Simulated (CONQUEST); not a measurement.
Crystal: SrNbO3.

```
Nb Sr O
1.0
     4.06969    0.00000    0.00000
     0.00000    4.06969    0.00000
     0.00000    0.00000    4.06969
Nb Sr O
1 1 3
Direct
  0.00000 0.00000 0.00000
  0.50000 0.50000 0.50000
  0.00000 0.00000 0.50000
  0.50000 0.00000 0.00000
  0.00000 0.50000 0.00000
```

The cell comes from a database or a generator and needn't be the stable form of this composition.

| Quantity | Value |
| --- | --- |
| Program | CONQUEST 1.3 |
| Task | single point |
| Functional | PBEsol |
| Potentials or basis | PseudoDojo NC PBEsol, DZP, grid cutoff 150 Ha |
| k mesh | 7 × 7 × 7 |
| Occupations | fermi-dirac, width 0.05 eV |
| Spin | no spin polarisation |

On this cell: pressure -5.3 GPa; largest force zero by symmetry; band gap on the k mesh none (metal or under the smearing width).

The same run follows on a disturbed copy (atoms moved at random, drawn with an rms of 0.05 Å):

```
Nb Sr O
1.0
     4.06969    0.00000    0.00000
     0.00000    4.06969    0.00000
     0.00000    0.00000    4.06969
Nb Sr O
1 1 3
Direct
  0.00649 0.99065 0.99915
  0.49518 0.51509 0.49921
  0.00450 0.98496 0.49047
  0.50332 0.99784 0.00574
  0.98868 0.50068 0.01634
```

What does the disturbed cell give?

The energy (extrapolated to zero smearing) moves by +16.1 meV/atom; pressure -4.2 GPa; largest force 0.986 eV/Å; band gap on the k mesh none (metal or under the smearing width).

Forces on the atoms (eV/Å):
```
Nb  -0.574  0.795 -0.103
Sr   0.132 -0.158 -0.081
O    0.062  0.170  0.968
O   -0.010 -0.073 -0.288
O    0.383 -0.708 -0.501
```

Stress tensor (GPa, compression positive):
```
-4.40 -0.06  0.05
-0.06 -4.27  0.00
 0.05  0.00 -3.87
```

Caveats: the basis of atomic orbitals isn't converged, which shifts pressures, moduli and gaps; an odd number of electrons without spin polarisation forces a metal; a magnetic or distorted state may lie lower.

Time and hardware: of two timed runs behind this (PBEsol single point), the shorter needed 6.5 min of wall time and the longer 8.1 min, on one thread of AMD EPYC 7R43 (Zen 3). Launch command: `OMP_NUM_THREADS=1 Conquest`. The hosts were shared, so the times are rough.
